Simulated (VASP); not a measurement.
BaO2:

```
Ba O
1.0
    -1.90080    1.90080    3.38930
     1.90080   -1.90080    3.38930
     1.90080    1.90080   -3.38930
Ba O
1 2
Cartesian
  0.0000 0.0000 0.0000
  0.0000 0.0000 2.6484
  0.0000 0.0000 4.1302
```

* Program: VASP 6.6.1
* Task: relaxation of cell and atoms
* Functional: PBE
* Potentials or basis: VASP PAW PBE potentials, release 64 (Ba_sv, O)
* Cutoff: 520 eV
* k mesh: 10 × 10 × 10
* Occupations: gaussian, width 0.1 eV
* Spin: no spin polarisation

At the start: pressure 5.1 GPa; volume 16.33 Å³/atom.

Where does the relaxation end?

Over 10 steps the energy falls by 15.3 meV/atom and the volume is 17.36 Å³/atom (+6.3 %); space group I4/mmm (No. 139, to 0.05 Å).

Step by step:
```tsv
step	energy change (eV)	largest force (eV/Å)	pressure (GPa)	volume (Å³)
1	0.0000	0.2849	5.13	48.98
2	-0.0145	1.0490	-2.20	52.78
3	-0.0351	0.5242	0.73	51.07
4	-0.0427	0.2200	-0.32	52.45
5	-0.0449	0.0270	-0.02	52.01
6	-0.0456	0.0218	-0.05	52.03
7	-0.0460	0.0131	-0.04	52.08
8	-0.0460	0.0125	-0.04	52.09
9	-0.0460	0.0321	0.06	52.04
10	-0.0460	0.0016	-0.01	52.07
```

Final structure:
```cif
data_structure
_symmetry_space_group_name_H-M 'P 1'
_symmetry_Int_Tables_number 1
_cell_length_a 4.4312
_cell_length_b 4.4312
_cell_length_c 4.4312
_cell_angle_alpha 128.313
_cell_angle_beta 128.313
_cell_angle_gamma 76.119
_cell_volume 52.07
loop_
_atom_site_label
_atom_site_type_symbol
_atom_site_fract_x
_atom_site_fract_y
_atom_site_fract_z
_atom_site_occupancy
Ba1 Ba 0.00000 0.00000 0.00000 1
O1 O 0.39228 0.39228 0.00000 1
O2 O 0.60772 0.60772 0.00000 1
```

Time and hardware: the PBE cell relaxation behind this (3 atoms in its input) needed 3.7 min on one MPI rank of Intel Xeon 6975P-C (Granite Rapids). Launch command: `mpirun -np 1 vasp_std > vasp.out`. The host was shared with other jobs, which can slow a run.
